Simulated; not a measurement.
## MoP: moving P off its site

MoP, P-6m2, a = 3.223 Å, c = 3.191 Å (as given, not relaxed at this level: -7.2 GPa). The structure is a COD entry; whether it is the stable form wasn't checked. The program: LDA, PAW, 420 eV, Γ-centred 18×18×16 mesh on 2 atoms, Cold smearing 0.02 eV; no spin polarisation.

```
Mo P
1.0
     3.22300    0.00000    0.00000
    -1.61150    2.79120    0.00000
     0.00000    0.00000    3.19100
Mo P
1 1
Direct
  0.00000 0.00000 0.00000
  0.33333 0.66667 0.50000
```

Atom 2 (P) moves by x along the unit vector (0.000, -0.759, -0.651), with its periodic images; all else is held. y is the free energy of the cell over the start, F the force along the path summed over the moved atoms.

| x (Å) | y (meV) | F (eV/Å) |
| --- | --- | --- |
| -0.3000 | ? | ? |
| -0.2250 | 328.9 | 2.91 |
| -0.1500 | 146.7 | 1.95 |
| -0.0750 | 37.0 | 0.98 |
| 0.0000 | 0.0 | 0.00 |
| 0.0750 | 38.3 | -1.03 |
| 0.1500 | 156.6 | -2.14 |
| 0.2250 | 363.3 | -3.40 |
| 0.2625 | 503.8 | -4.09 |
| 0.3000 | 671.7 | -4.88 |

Problem. Fit y = c2 x² + c3 x³ + c4 x⁴ to the energies of the other rows, give the force constant, and predict energy and force of the missing row.

Solution. Least squares on the rows shown. y = 6629.3 x² + 1514.2 x³ + 4187.9 x⁴. The force constant is 2 c2 = 13.3 eV/Å², for the cell as given, at -7.2 GPa (for all images moving together, not for a lone atom). The force −dy/dx at the missing row is 4.02 eV/Å (computed 3.84). At x = -0.3000 the fit asked for gives 589.7 meV. The run gave 581.9 meV, so the fit is 7.8 meV too high, 1.2 % of the span of the series, against an rms of 0.3 meV on the fitted rows. The row lies outside the fitted range. With a term in x⁵ added, a fit to the same known rows predicts 583.7 meV, so most of the miss is curvature that the known rows already hold.

The smearing is narrow for a metal on this mesh.

Cost: 10 runs of about 3.2 core-minutes in all, on Intel Xeon 6975P-C (Granite Rapids) (shared hosts).